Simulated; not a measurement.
The calculation used an electronic-structure code, DFT PBE, scalar-relativistic, plane waves, PAW, and for the lanthanide a 4f-in-core norm-conserving potential. Cutoff 690 eV, Γ-centred meshes of about 0.25 Å⁻¹ or finer for metals and 0.3 Å⁻¹ for insulators (2π included), Gaussian smearing. No spin polarisation. Cell and atoms relax within the symmetry of the start, first on a coarse mesh.

One candidate of a structure search for TbGa2 was a random cell (R-3m), with a guessed size:

```
Tb Ga
1.0
     2.16984    1.25276    4.41394
    -2.16984    1.25276    4.41394
     0.00000   -2.50551    4.41394
Tb Ga
1 2
Direct
  0.50000 0.50000 0.50000
  0.09147 0.09147 0.09147
  0.90853 0.90853 0.90853
```

Task: Where does the relaxation end?

Result: It goes from R-3m at 24.0 Å³/atom to R-3m at 22.7 Å³/atom. Conventional cell: a = 5.255 Å, c = 8.539 Å. Tb has 8 Ga at 3.00–3.04 Å, 6 Ga at 4.05 Å and 6 Tb at 4.16 Å; Ga has 1 Ga at 2.53 Å, 4 Tb at 3.00–3.04 Å and 3 Ga at 3.05 Å.

```yaml
crystal:
  lattice:
    - [2.62748, 1.51697, 2.84648]
    - [-2.62748, 1.51697, 2.84648]
    - [0.00000, -3.03395, 2.84648]
  atoms:
    - { symbol: Tb, position: [0.50000, 0.50000, 0.50000] }
    - { symbol: Ga, position: [0.14838, 0.14838, 0.14838] }
    - { symbol: Ga, position: [0.85162, 0.85162, 0.85162] }
```

Task: How far does this end lie above the lowest TbGa2 cell of the search, and what is that cell?

Result: It lies 0.34 eV/atom above the lowest cell, into which a cell as deposited in COD also relaxes. That cell is of the AlB2 type. Space group P6/mmm (No. 191), hexagonal, a = 4.220 Å, c = 4.094 Å. Around Tb lie 12 Ga at 3.18 Å and 8 Tb at 4.09–4.22 Å; Ga is surrounded by 3 Ga at 2.44 Å and 6 Tb at 3.18 Å. Counting all near atoms (those within 1.25 times the shortest distance at each site; a plus sign parts nearer from farther groups), the guess's end has Tb 8, Ga 1+7 and the lowest cell has Tb 12, Ga 3. The lowest cell has 21.0 Å³/atom and no gap on its mesh; the guess's end has none either.

The guess's end is held by its symmetry and can be a saddle point. Forms with larger cells weren't tried and may lie lower. Some types were kept out of the candidates beforehand, so the set may lack a known form.

The lanthanide is trivalent by construction, without f bands, f moments or other valences.

Cost: 5 of the runs behind this (PBE cell relaxation; inputs of 3 atoms) took 37 s to 1.8 min of wall time each (median 44 s), on one thread of Intel Xeon 6975P-C (Granite Rapids). Launch command: `dft run input.yaml --threads 1 --pin off --max-ram 2816MiB --backend cpu --events-out ev --progress --plain --runs-dir out`. The hosts were shared, and the program was a development build.
